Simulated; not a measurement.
All cells below were computed with r2SCAN (plane-wave PAW, no spin polarisation, atoms fixed as given).

Task: Rank them by pressure, from most stretched to most compressed.
A.
CaGaSnH (500 eV, 9×9×7 mesh on the cell that ran, as a rule the primitive one, fermi-dirac 0.1 eV)
```cif
data_structure
_symmetry_space_group_name_H-M 'P3m1'
_symmetry_Int_Tables_number 156
_cell_length_a 4.4396
_cell_length_b 4.4396
_cell_length_c 5.0296
_cell_angle_alpha 90.000
_cell_angle_beta 90.000
_cell_angle_gamma 120.000
_cell_volume 85.85
loop_
_atom_site_label
_atom_site_type_symbol
_atom_site_symmetry_multiplicity
_atom_site_Wyckoff_symbol
_atom_site_fract_x
_atom_site_fract_y
_atom_site_fract_z
_atom_site_occupancy
H1 H 1 a 0.00000 0.00000 0.96400 1
Sn1 Sn 1 b 0.33333 0.66667 0.44650 1
Ga1 Ga 1 a 0.00000 0.00000 0.61640 1
Ca1 Ca 1 c 0.66667 0.33333 0.00000 1
```
B.
HfIr3 (500 eV, 8×8×8 mesh on the cell that ran, as a rule the primitive one, fermi-dirac 0.1 eV)
Space group Pm-3m (No. 221). a = 4.008 Å, b = 4.008 Å, c = 4.008 Å, α = 90.00°, β = 90.00°, γ = 90.00°
| atom | site | symmetry | x | y | z |
| --- | --- | --- | --- | --- | --- |
| Ir | 3c | 4/mm.m | 0.0000 | 0.5000 | 0.5000 |
| Hf | 1a | m-3m | 0.0000 | 0.0000 | 0.0000 |
C.
SrHgS2F (500 eV, 9×9×3 mesh on the cell that ran, as a rule the primitive one, fermi-dirac 0.024 eV)
```cif
data_structure
_symmetry_space_group_name_H-M 'P4/nmm:1'
_symmetry_Int_Tables_number 129
_cell_length_a 3.9957
_cell_length_b 3.9957
_cell_length_c 13.5317
_cell_angle_alpha 90.000
_cell_angle_beta 90.000
_cell_angle_gamma 90.000
_cell_volume 216.04
loop_
_atom_site_label
_atom_site_type_symbol
_atom_site_symmetry_multiplicity
_atom_site_Wyckoff_symbol
_atom_site_fract_x
_atom_site_fract_y
_atom_site_fract_z
_atom_site_occupancy
Sr1 Sr 2 c 0.50000 0.00000 0.10250 1
F1 F 2 a 0.00000 0.00000 0.00000 1
Hg1 Hg 2 c 0.50000 0.00000 0.62860 1
S1 S 2 c 0.50000 0.00000 0.37900 1
S2 S 2 c 0.50000 0.00000 0.81100 1
```

Result: B (-13.2 GPa), A (-2.9 GPa), C (-1.1 GPa).

Origins: CaGaSnH, a database entry at a rescaled volume; SrHgS2F, a known structure type with other elements, at an estimated volume; HfIr3, a known structure type with other elements, at an estimated volume. Caveats for one or more cells: many states at the Fermi level without spin polarisation, so a magnetic state may lie lower.

Time and hardware: 3 timed runs behind this (inputs of 4 to 10 atoms) took 30 s to 2.4 min of wall time each, on one thread (processor not recorded). The program was a development build.
